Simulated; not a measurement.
Crystal: EuMg2Sb2.

```
Eu Sb Mg
1.0
     4.69500    0.00000    0.00000
    -2.34750    4.06599    0.00000
     0.00000    0.00000    7.72400
Eu Sb Mg
1 2 2
Direct
  0.00000 0.00000 0.00000
  0.33333 0.66667 0.25290
  0.66667 0.33333 0.74710
  0.66667 0.33333 0.36920
  0.33333 0.66667 0.63080
```

Base run:

| Quantity | Value |
| --- | --- |
| Program | unnamed code |
| Functional | PBE |
| Potentials or basis | built-in PAW |
| Cutoff | 420 eV (not typed: the program's choice for these potentials) |
| k mesh | 5 × 5 × 3 |
| Occupations | fermi-dirac, width 0.05 eV |
| Spin | collinear spin, ferromagnetic start |
| Starting moments | [7.0, 0.0, 0.0, 0.0, 0.0] μB |

Its results: band gap on the k mesh none (metal or under the smearing width); pressure 0.4 GPa; net moment 7.00 μB per cell; site moments Eu +6.86; Sb -0.02; Mg -0.00 μB; largest force 0.126 eV/Å.

Problem. The run is repeated on the same cell with these changes: hubbard terms from none to Eu f U = 4 eV; hubbard projectors from none to ortho-atomic (the default). What comes out?

Solution. Band gap on the k mesh 0.51 eV, indirect (least direct gap 1.29 eV); pressure 0.9 GPa; net moment 7.00 μB per cell; site moments Eu +6.93; Sb -0.02; Mg -0.01 μB; largest force 0.058 eV/Å.

The U term pushes filled and empty states of the shell apart.

Caveats: spin-orbit coupling is left out, which moves the levels of the heavy elements; a cell with one magnetic atom can't hold antiferromagnetic order, which such compounds often take; without U or exact exchange the f levels are misplaced, which can close gaps and shift moments and volumes (some runs); the magnetic or orbital state may not be the lowest (some runs); odd divisions of the mesh miss points on the zone boundary, where band edges often lie, so the gap on the mesh can be too wide (some runs).

A k mesh can miss the band edges.

Wall times with 5 atoms in the input: PBE+U single point, 25 s; PBE band structure, 38 s. They ran on 2 threads of AMD EPYC 7R43 (Zen 3). Launch command: `dft run input.yaml --threads 2 --pin off --max-ram 5632MiB --backend cpu --events-out ev --progress --plain --runs-dir out`. Each time covers all that its run computed. The hosts were shared with other jobs. The program was a development build.
